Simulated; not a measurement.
Wanted: the native input for a run.

```yaml
Task: electric field gradients
Functional: HSE03
Potentials_or_basis: built-in PAW
Cutoff: "420 eV (not typed: the program's choice for these potentials)"
k_mesh: 6 × 6 × 6
Occupations: fermi-dirac, width 0.01 eV
Spin: no spin polarisation
```

NbRu:

```xyz
2
Lattice="3.1840 0.0000 0.0000 0.0000 3.1840 0.0000 0.0000 0.0000 3.1840" Properties=species:S:1:pos:R:3 pbc="T T T"
Ru    1.5920    1.5920    1.5920
Nb    0.0000    0.0000    0.0000
```

One way to write it, as run:

input.yaml

```yaml
crystal:
  lattice:
    - [3.184, 0.0, 0.0]
    - [0.0, 3.184, 0.0]
    - [0.0, 0.0, 3.184]
  atoms:
    - { symbol: Ru, position: [0.5, 0.5, 0.5] }
    - { symbol: Nb, position: [0.0, 0.0, 0.0] }
hamiltonian:
  xc: { exchange: pbe, correlation: pbe, exx: { coeff: 0.25, omega: 0.3 } }
  pseudopotentials: { kind: paw }
kpoints:
  mp_grid: { grid: [6, 6, 6] }
scf:
  occupations: { method: fermi_dirac, width: 0.01 }
output:
  forces: true
  stress: true
  eigenvalues: true
  efg: {}
  write_density: true
  write_potential: true
  elf: true
  volumetric_format: npy
```

Potentials or basis: built-in PAW.

Run with:

```bash
$ dft run input.yaml --threads 1 --pin off --max-ram 2560MiB --backend cpu --events-out ev --progress --plain --runs-dir out
```

Results of the run:

```yaml
Pressure: -9.0 GPa
Band_gap_on_the_k_mesh: none (metal or under the smearing width)
```

Caveat: the PAW data sets come from PBE, with cores solved anew for the run's functional, which leaves a small shift of forces and pressure; the thresholds are loose for stress.

Run time: 40 s on 1 thread of Arm Neoverse V1, on a shared host, peak memory 1.4 GiB.
